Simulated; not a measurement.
# CaAlF5 single point

The input, for the program (plane waves, PAW):

```yaml
crystal:
  lattice:
    - [4.358204, 3.160098, 0.0]
    - [4.358204, -3.160098, 0.0]
    - [3.112044, 0.0, -6.661659]
  atoms:
    - { symbol: Ca, position: [0.5424, 0.4576, 0.75] }
    - { symbol: Ca, position: [0.4576, 0.5424, 0.25] }
    - { symbol: Al, position: [0.0, 0.0, 0.0] }
    - { symbol: Al, position: [0.0, 0.0, 0.5] }
    - { symbol: F, position: [0.9422, 0.0578, 0.75] }
    - { symbol: F, position: [0.0578, 0.9422, 0.25] }
    - { symbol: F, position: [0.7283, 0.2945, 0.0263] }
    - { symbol: F, position: [0.7055, 0.2717, 0.4737] }
    - { symbol: F, position: [0.2717, 0.7055, 0.9737] }
    - { symbol: F, position: [0.2945, 0.7283, 0.5263] }
    - { symbol: F, position: [0.7611, 0.7967, 0.113] }
    - { symbol: F, position: [0.2033, 0.2389, 0.387] }
    - { symbol: F, position: [0.2389, 0.2033, 0.887] }
    - { symbol: F, position: [0.7967, 0.7611, 0.613] }
  symmetry: { tolerance: 0.0003 }
kpoints:
  mp_grid: { grid: [5, 5, 4], shift: [0, 0, 0] }
  band_path:
    path:
      - [0.0, 0.0, 0.0]
      - [0.41012439, -0.41012439, 0.0]
      - [-0.41012439, -0.58987561, 0.0]
      - [-0.5, -0.5, 0.0]
      - [0.0, 0.0, 0.0]
      - [-0.5, -0.5, -0.5]
      - [-0.32978204, -0.67021796, -0.5]
      - [0.32978204, -0.32978204, -0.5]
      - [0.0, 0.0, -0.5]
      - [0.0, 0.0, 0.0]
      - [0.0, -0.5, -0.5]
    npoints: 6
magnetization:
  spin_polarized: false
scf:
  occupations: { method: fermi_dirac }
  lower_state_search: "off"
  max_iter: 200
hamiltonian:
  pseudopotentials: { kind: paw }
  xc: pbe
basis:
  ecutwfc: 420
  fft_grid_basis: typed
output:
  forces: true
  stress: true
  eigenvalues: true
  bader: true
  populations: true
  elf: true
  write_potential: true
  volumetric_format: npy
  dos:
    e_range: [-12, 8]
    de: 0.05
    projected: { site_lists: { Al: [Al], Ca: [Ca], F: [F] } }
checkpoint:
  read: saved_state
```

The run starts from an earlier solution of this cell. 

Excerpt of what it printed:

```
Pseudopotentials: kind: paw
Pseudopotential: Ca, paw, valence charge 10, recommended cutoff 420 eV (normal), Ca.paw
Pseudopotential: Al, paw, valence charge 3, recommended cutoff 420 eV (normal), Al.paw
Pseudopotential: F, paw, valence charge 7, recommended cutoff 420 eV (normal), F.paw
Functional definition: PBE
  exchange = pbe_x(kappa = kappa, mu = beta*pi^2/3)
  correlation = pbe_c(beta = beta)
Crystal: 14 atoms, lattice volume = 183.493 Å³
Basis set: ecut = 420 eV, 3589 PW (Γ), exchange–correlation on 72×72×100 points (8 copies of the dense FFT grid, shifted against one another)
Bands: 62, of which v1, the nominal top of the filled ones, is band 48 counted from 1 (47 counted from 0)
Symmetry: 4 space group operations
Space group: C2/c (ITA 15), of the structure as read, at distance tolerance 1.7e-3 Å
k-points: 33 of 100
Initial density: read from a saved state, or passed on in memory by an earlier SCF of this step, an earlier step, the calling program or the single point that the run made first
Functional: x = pbe(κ = 0.804, μ = 0.2195), c = pbe(β = 0.0667)
SCF iter   1: F=—  Δρ=4.58e-4  dr2=1.31e-4
SCF iter   2: F=—  Δρ=2.49e-4  dr2=4.54e-5
SCF iter   3: F=—  Δρ=9.01e-5  dr2=8.93e-6
SCF iter   4: F=—  Δρ=2.30e-5  dr2=3.02e-7
SCF iter   5: F=-12816.5017 eV  Δρ=5.05e-6  dr2=3.36e-8
Free energy (F): -12816.5017 eV
Harris-Foulkes:  -12816.5017 eV  (|F-HF|=4.41e-8)
Internal energy: -12816.5017 eV  (E = F + TS)
E sigma→0 (E₀):  -12816.5017 eV
Fermi energy:    5.2709 eV
--- Per-component energies (eV) ---
  E_band       = -744.1577
  E_kinetic    = 2691.0151
  E_local      = -7874.6681  (includes V_loc(G=0)·N_el)
  E_nonlocal   = 879.6355
  E_hartree    = 2897.0368
  E_xc         = -1159.2450
  E_vxc        = -1432.6789  (∫ρ·V_xc dr)
  E_paw        = -4660.4968  (= ΣΔE_a)
  E_vpaw       = -801.5433  (= ΣTr[D̂ρ^β])
  E_aug_tail   = 0.0209  (compensation charges beyond the density's cutoff)
  E_ewald      = -5589.8002
  E_smearing   =  0.0000  (= −TS)
--- Forces (eV/Å), atoms counted from 1 ---
  atom   1  Ca     0.0000     0.0228     0.0000
  atom   2  Ca     0.0000    -0.0228     0.0000
  atom   3  Al     0.0000     0.0000     0.0000
  atom   4  Al     0.0000     0.0000     0.0000
  atom   5  F      0.0000    -0.0753     0.0000
  atom   6  F      0.0000     0.0753     0.0000
  atom   7  F      0.0598    -0.3200    -0.0429
  atom   8  F     -0.0598    -0.3200     0.0429
  atom   9  F     -0.0598     0.3200     0.0429
  atom  10  F      0.0598     0.3200    -0.0429
  atom  11  F     -0.4076    -0.0140    -0.1970
  atom  12  F      0.4076    -0.0140     0.1970
  atom  13  F      0.4076     0.0140     0.1970
  atom  14  F     -0.4076     0.0140    -0.1970
--- Stress (GPa, compression-positive) ---
        4.3354       0.0000       0.4674
        0.0000       4.0294       0.0000
        0.4674       0.0000       3.5888
  P = ⅓ Tr σ = 3.9845 GPa (39.845 kbar)
--- Bader charges: 14 sites ---
  site symbol  charge [e]  shift [e]
     0     Ca      1.6849     0.0006
     1     Ca      1.6849     0.0006
     2     Al      2.6101     0.0023
     3     Al      2.6101     0.0023
     4      F     -0.8835     0.0005
     5      F     -0.8835     0.0005
     6      F     -0.8514     0.0006
     7      F     -0.8515     0.0006
     8      F     -0.8514     0.0006
     9      F     -0.8514     0.0006
    10      F     -0.8543     0.0007
    11      F     -0.8543     0.0007
    12      F     -0.8543     0.0007
    13      F     -0.8543     0.0007
```

Origin: a database entry at a rescaled volume.

Timing: the run behind this (14 atoms in its input) took 2.4 min of wall time on one thread (processor not recorded). The program was a development build.
